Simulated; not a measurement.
**AlH3: a single-point run**

Wanted: field gradients for AlH3.

Program: an electronic-structure code. Level of theory: DFT, PBE, plane-wave PAW, default files, scalar-relativistic. These are calculated values, not measurements.

1 further run of the same task is left out (it didn't finish).

## (1) The starting structure

Symmetry: Cmcm, No. 63, orthorhombic system. Conventional cell: a = 6.468 Å, b = 11.033 Å, c = 6.540 Å, α = 90.00°, β = 90.00°, γ = 90.00°. Al (site symmetry -1) has 6 H at 1.70 to 1.71 Å as nearest neighbours. Al (site symmetry 2/m) has 6 H at 1.70 to 1.71 Å as nearest neighbours. Around H (site symmetry 1) lie 2 Al at 1.70 to 1.71 Å. H (site symmetry m) is surrounded by 2 Al at 1.70 Å. H (site symmetry m2m) is surrounded by 2 Al at 1.71 Å. H (site symmetry m) is surrounded by 2 Al at 1.71 Å.

Structure file:

```
CELL_PARAMETERS angstrom
3.23396 -5.51647 0.00000
3.23396 5.51647 0.00000
0.00000 0.00000 6.53961
ATOMIC_POSITIONS crystal
Al 0.50000 0.00000 0.00000
Al 0.00000 0.50000 0.00000
Al 0.50000 0.50000 0.00000
Al 0.50000 0.00000 0.50000
Al 0.00000 0.50000 0.50000
Al 0.50000 0.50000 0.50000
H 0.20689 0.41158 0.05036
H 0.58842 0.79311 0.05036
H 0.78563 0.21437 0.05626
H 0.54386 0.45614 0.25000
H 0.00666 0.57918 0.25000
H 0.42082 0.99334 0.25000
H 0.78563 0.21437 0.44374
H 0.20689 0.41158 0.44964
H 0.58842 0.79311 0.44964
H 0.41158 0.20689 0.55036
H 0.79311 0.58842 0.55036
H 0.21437 0.78563 0.55626
H 0.57918 0.00666 0.75000
H 0.99334 0.42082 0.75000
H 0.45614 0.54386 0.75000
H 0.21437 0.78563 0.94374
H 0.41158 0.20689 0.94964
H 0.79311 0.58842 0.94964
```

## (2) Input and run

input.yaml

```yaml
crystal:
  lattice:
    - [3.23395724, -5.51647466, 0.0]
    - [3.23395724, 5.51647466, 0.0]
    - [0.0, 0.0, 6.53961209]
  atoms:
    - { symbol: Al, position: [0.5, 0.0, 0.0] }
    - { symbol: Al, position: [0.0, 0.5, 0.0] }
    - { symbol: Al, position: [0.5, 0.5, 0.0] }
    - { symbol: Al, position: [0.5, 0.0, 0.5] }
    - { symbol: Al, position: [0.0, 0.5, 0.5] }
    - { symbol: Al, position: [0.5, 0.5, 0.5] }
    - { symbol: H, position: [0.20688587, 0.41158067, 0.05035522] }
    - { symbol: H, position: [0.58841933, 0.79311413, 0.05035522] }
    - { symbol: H, position: [0.7856268, 0.2143732, 0.05626186] }
    - { symbol: H, position: [0.54386327, 0.45613673, 0.25] }
    - { symbol: H, position: [0.00665771, 0.5791767, 0.25] }
    - { symbol: H, position: [0.4208233, 0.99334229, 0.25] }
    - { symbol: H, position: [0.7856268, 0.2143732, 0.44373814] }
    - { symbol: H, position: [0.20688587, 0.41158067, 0.44964478] }
    - { symbol: H, position: [0.58841933, 0.79311413, 0.44964478] }
    - { symbol: H, position: [0.41158067, 0.20688587, 0.55035522] }
    - { symbol: H, position: [0.79311413, 0.58841933, 0.55035522] }
    - { symbol: H, position: [0.2143732, 0.7856268, 0.55626186] }
    - { symbol: H, position: [0.5791767, 0.00665771, 0.75] }
    - { symbol: H, position: [0.99334229, 0.4208233, 0.75] }
    - { symbol: H, position: [0.45613673, 0.54386327, 0.75] }
    - { symbol: H, position: [0.2143732, 0.7856268, 0.94373814] }
    - { symbol: H, position: [0.41158067, 0.20688587, 0.94964478] }
    - { symbol: H, position: [0.79311413, 0.58841933, 0.94964478] }
kpoints:
  mp_grid: { grid: [5, 4, 6] }
scf:
  occupations: { method: fermi_dirac, width: 0.02 }
  max_iter: 80
hamiltonian:
  xc: pbe
  pseudopotentials: { kind: paw }
output:
  forces: true
  stress: true
  populations: true
  efg:
    quadrupole_moments_barn: { Al: 0.1466, H: 0.00285783 }
    contact_densities: true
```

Run with:

```sh
$ dft run input.yaml --threads 1 --pin off --max-ram 2560MiB --backend cpu --events-out ev --progress --plain --runs-dir out
```

**Question.** How will this run end, and is anything wrong with its input?

This run ends as converged, with warnings (symmetry narrowed by mesh). Its log warns: «crystal.symmetry: narrowed to the stabiliser of the k-point mesh — unitary ops 8 → 4; excluded 4 operations that carry a point of the 5×4×6 mesh (shift [0, 0 ...»

Look at the input: kpoints.mp_grid.grid is [5, 4, 6]. What could go wrong: uneven k-mesh. The run converged, but that does not make its result sound.

To check: set kpoints.mp_grid.grid to [5, 5, 5].

Cost: of two timed runs behind this (inputs of 24 atoms), the shorter needed 21 s of wall time and the longer 31 s, on one thread of Arm Neoverse V1. The hosts were shared, and the program was a development build.
